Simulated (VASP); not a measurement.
Write the native input for VASP 6.6.1 that does the following.

| Property | Result |
| --- | --- |
| Task | single point |
| Functional | r2SCAN |
| Potentials or basis | VASP PAW PBE potentials, release 64 (Ru_pv) |
| Cutoff | 520 eV |
| k mesh | 24 × 24 × 24 |
| Occupations | gaussian, width 0.15 eV |
| Spin | no spin polarisation |
| Dipole correction | no |
| Further INCAR settings | ALGO = Normal; EDIFF = 1e-06; NBANDS = 13 |

Ru:

```
CELL_PARAMETERS angstrom
-0.80425 1.60850 1.60850
1.60850 -0.80425 1.60850
1.60850 1.60850 -0.80425
ATOMIC_POSITIONS crystal
Ru 0.00000 0.00000 0.00000
```

This isn't the form of Ru at room conditions, which is hcp.

These files were run (other wordings do the same):

POSCAR

```
Ru
1.0
   -0.8042496035      1.6084992070      1.6084992070
    1.6084992070     -0.8042496035      1.6084992070
    1.6084992070      1.6084992070     -0.8042496035
Ru
1
Direct
    0.0000000000      0.0000000000      0.0000000000
```

INCAR.step1

```
ALGO = Normal
EDIFF = 1E-4
ENCUT = 520
GGA = PE
ISMEAR = 0
LASPH = T
LCHARG = F
LREAL = F
LWAVE = T
NBANDS = 13
NELM = 100
PREC = Accurate
SIGMA = 0.15
```

INCAR.step2

```
ALGO = Normal
EDIFF = 1E-6
ENCUT = 520
ISIF = 2
ISMEAR = 0
ISTART = 1
LASPH = T
LCHARG = F
LMIXTAU = T
LREAL = F
LWAVE = F
METAGGA = R2SCAN
NBANDS = 13
NELM = 100
PREC = Accurate
SIGMA = 0.15
```

KPOINTS

```
k-points
0
Gamma
  24 24 24
```

Potentials or basis: VASP PAW PBE potentials, release 64 (Ru_pv).

Command:

```bash
$ cat potpaw_PBE.64/Ru_pv/POTCAR > POTCAR
$ cp INCAR.step1 INCAR
$ mpirun -np 1 vasp_std > vasp.out
$ cp INCAR.step2 INCAR
$ mpirun -np 1 vasp_std > vasp.out
```

It gave:

```
Pressure               : 30.7 GPa
Band gap on the k mesh : none (metal or under the smearing width)
```

Caveat: the pressure on the cell as given is tens of GPa; the PAW data sets were made with another functional, which shifts forces and pressure a little.

It took 77 s on 1 thread of Intel(R) Xeon(R) 6975P-C (Granite Rapids), on a shared host, peak memory 0.19 GiB.
